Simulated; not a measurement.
Runs of the program on SnPt. It takes space group P6_3/mmc (No. 194, hexagonal). The conventional cell has a = 4.101 Å, b = 4.101 Å, c = 5.441 Å, α = 90.00°, β = 90.00°, γ = 120.00°. Pt (site symmetry -3m) has 2 Pt at 2.72 Å and 6 Sn at 2.73 Å as nearest neighbours. Around Sn (site symmetry -6m2) lie 6 Pt at 2.73 Å.

| task | level | cell | k mesh | cutoff (eV) | smearing | points for each segment of the path | mesh quality | gap on the mesh (eV) | pressure (GPa) | relaxed volume (Å³/atom) |
| --- | --- | --- | --- | --- | --- | --- | --- | --- | --- | --- |
| single point | HF | as given | 4 × 4 × 3 | 420 | fermi-dirac 0.05 eV | - | coarse | none | 7.9 | - |
| band structure | HSE06 | as given | 4 × 4 × 3 | 420 | fermi-dirac 0.05 eV | 4 | coarse | none | (b) | - |
| band structure | r2SCAN | as given | 8 × 8 × 5 | 500 | fermi-dirac 0.05 eV | 14 | not flagged | none | (a) | - |
| relaxation of cell and atoms | revPBE+D3(BJ) | relaxed | 8 × 8 × 5 | 420 | fermi-dirac 0.05 eV | - | not flagged | none | 0.0 | 19.92 |
| single point | PBE | as given | 8 × 8 × 5 | 420 | gaussian 0.012 eV | - | not flagged | none | 7.7 | - |
| relaxation of cell and atoms | RPBE+D4 | relaxed | 8 × 8 × 5 | 420 | fermi-dirac 0.05 eV | - | not flagged | none | 0.0 | 20.08 |
| relaxation of cell and atoms | BLYP | relaxed | 8 × 8 × 5 | 420 | fermi-dirac 0.05 eV | - | not flagged | none | 0.0 | 22.24 |

Alike in all rows: potentials or basis built-in PAW; no spin polarisation.

Q: Fill in the values left out.

A: (a) 3.7; (b) 2.8.

Caveats: some runs use coarse meshes; the PAW data sets come from PBE, with cores solved anew for the run's functional, which leaves a small shift of forces and pressure (some runs); the plane-wave basis is chosen anew once the cell has moved, so the energies of steps on either side of that aren't comparable (some runs); the thresholds are loose for stress (some runs); spin-orbit coupling is left out, which moves the levels of the heavy elements (some runs); pairwise dispersion overbinds metals, which lowers pressure and volume (some runs); the volume moved by +12 % from the deposited cell, more than functionals usually miss (some runs).

A k mesh can miss the band edges, and the runs leave out spin-orbit coupling on Pt, Sn.

A gap of «none» marks a metal or a gap under the smearing width.

Wall times with 4 atoms in the input: PBE single point, 3.6 s on one thread; revPBE+D3(BJ) cell relaxation, 14 s on one thread; RPBE+D4 cell relaxation, 17 s on one thread; r2SCAN band structure, 18 s on one thread; BLYP cell relaxation, 22 s on one thread; HF single point, 85 s on 2 threads; HSE06 band structure, 5.4 min on 2 threads. They ran on various Intel Xeon processors. Launch command of the longest: `dft run input.yaml --threads 2 --pin off --max-ram 5632MiB --backend cpu --events-out ev --progress --plain --runs-dir out`. The times give a sense of scale, and aren't a controlled comparison. The hosts were shared, and the program was a development build.
